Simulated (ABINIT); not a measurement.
The system is YN.

```
CELL_PARAMETERS angstrom
0.00000 2.64799 2.64799
2.64799 0.00000 2.64799
2.64799 2.64799 0.00000
ATOMIC_POSITIONS crystal
Y 0.00000 0.00000 0.00000
N 0.25000 0.25000 0.25000
```

The cell comes from a database or a generator and needn't be the stable form of this composition.

Base run:

| Property | Result |
| --- | --- |
| Program | ABINIT 10.8.3 (patched build) |
| Functional | RPBE |
| Potentials or basis | JTH PAW PBE v2.0 |
| Cutoff | 844 eV |
| k mesh | 9 × 9 × 9 |
| Occupations | fermi-dirac, width 0.05 eV |
| Spin | no spin polarisation |

Its results: band gap on the k mesh 2.20 eV, indirect (least direct gap 2.41 eV); pressure 1.1 GPa.

Problem. After a change of settings the same cell gave: band gap on the k mesh 2.46 eV, indirect (least direct gap 2.66 eV); pressure 1.0 GPa. Which change was it?
A. functional from RPBE to BLYP
B. functional from RPBE to PW91
C. functional from RPBE to revPBE
D. functional from RPBE to r2SCAN

Solution. D.

r2SCAN gives the wider gap, since meta-GGAs in the generalised Kohn-Sham scheme recover part of the derivative discontinuity.

Caveats: the PAW data sets were made with another functional, which shifts forces and pressure a little; an odd mesh through Γ misses points on the zone boundary, where band edges often lie.

Cost: 11 timed runs behind this (inputs of 2 atoms) took 26 to 87 s of wall time each (median 32 s), on one thread of Arm Neoverse V2. Among them: revPBE single point, 29 s; RPBE single point, 30 s; PBE single point, 32 s; PW91 single point, 35 s; r2SCAN single point, 83 s; SCAN single point, 87 s. Launch command: `abinit run.abi > log 2>&1`. This isn't a like-for-like benchmark. The hosts were shared with other jobs.
